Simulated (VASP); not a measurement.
BiClO: band structure with PBEsol

BiClO:

```
Bi Cl O
1.0
     3.87961    0.00000    0.00000
     0.00000    3.87961    0.00000
     0.00000    0.00000    7.36516
Bi Cl O
2 2 2
Direct
  0.50000 0.00000 0.32871
  0.00000 0.50000 0.67129
  0.00000 0.50000 0.14959
  0.50000 0.00000 0.85041
  0.00000 0.00000 0.50000
  0.50000 0.50000 0.50000
```

```yaml
Program: VASP 6.6.1
Task: band structure
Functional: PBEsol
Potentials_or_basis: VASP PAW PBE potentials, release 64 (Bi_d, Cl, O)
Cutoff: 520 eV
k_mesh: 6 × 6 × 4
Occupations: gaussian, width 0.02 eV
Spin: no spin polarisation
Further_INCAR_settings: ALGO = Normal; EDIFF = 1e-07
```

```
Pressure                : 0.1 GPa
Largest force           : 0.052 eV/Å
Band gap on the k mesh  : 2.57 eV, indirect (least direct gap 2.91 eV)
Band gap along the path : 2.51 eV, indirect (least direct gap 2.91 eV)
```

Forces on the atoms (eV/Å):
```
Bi   0.000  0.000 -0.052
Bi   0.000  0.000  0.052
Cl   0.000  0.000 -0.003
Cl   0.000  0.000  0.003
O    0.000  0.000  0.000
O    0.000  0.000  0.000
```

Levels at the corners of the path, in eV from the valence-band top:
| point | band 25 | band 26 | band 27 | band 28 | band 29 | band 30 | band 31 | band 32 |
| --- | --- | --- | --- | --- | --- | --- | --- | --- |
| Γ | -1.11 | -1.11 | -0.99 | -0.81 | 3.03 | 3.71 | 5.31 | 5.31 |
| X | -0.95 | -0.95 | -0.09 | -0.09 | 4.53 | 4.53 | 5.17 | 5.17 |
| X | -0.95 | -0.95 | -0.09 | -0.09 | 4.53 | 4.53 | 5.17 | 5.17 |
| M | -0.76 | -0.76 | -0.63 | -0.63 | 4.08 | 4.08 | 5.77 | 5.77 |
| M | -0.76 | -0.76 | -0.63 | -0.63 | 4.08 | 4.08 | 5.77 | 5.77 |
| Γ | -1.11 | -1.11 | -0.99 | -0.81 | 3.03 | 3.71 | 5.31 | 5.31 |
| Γ | -1.11 | -1.11 | -0.99 | -0.81 | 3.03 | 3.71 | 5.31 | 5.31 |
| Z | -0.86 | -0.86 | -0.42 | -0.40 | 2.51 | 2.92 | 5.32 | 5.32 |
| Z | -0.86 | -0.86 | -0.42 | -0.40 | 2.51 | 2.92 | 5.32 | 5.32 |
| R | -0.74 | -0.74 | -0.08 | -0.08 | 4.32 | 4.32 | 5.25 | 5.25 |
| R | -0.74 | -0.74 | -0.08 | -0.08 | 4.32 | 4.32 | 5.25 | 5.25 |
| A | -1.45 | -1.45 | -0.63 | -0.63 | 4.49 | 4.49 | 6.02 | 6.02 |
| A | -1.45 | -1.45 | -0.63 | -0.63 | 4.49 | 4.49 | 6.02 | 6.02 |
| Z | -0.86 | -0.86 | -0.42 | -0.40 | 2.51 | 2.92 | 5.32 | 5.32 |
| X | -0.95 | -0.95 | -0.09 | -0.09 | 4.53 | 4.53 | 5.17 | 5.17 |
| R | -0.74 | -0.74 | -0.08 | -0.08 | 4.32 | 4.32 | 5.25 | 5.25 |
| M | -0.76 | -0.76 | -0.63 | -0.63 | 4.08 | 4.08 | 5.77 | 5.77 |
| A | -1.45 | -1.45 | -0.63 | -0.63 | 4.49 | 4.49 | 6.02 | 6.02 |

Run time: 5.4 min on 1 thread of Intel(R) Xeon(R) Platinum 8259CL CPU @ 2.50GHz (Skylake/Cascade Lake), with other jobs on the host, peak memory 0.3 GiB.

Caveat: the PAW data sets were made with another functional, which shifts forces and pressure a little; spin-orbit coupling is left out, which as a rule narrows the gap of such compounds by several tenths of an eV.
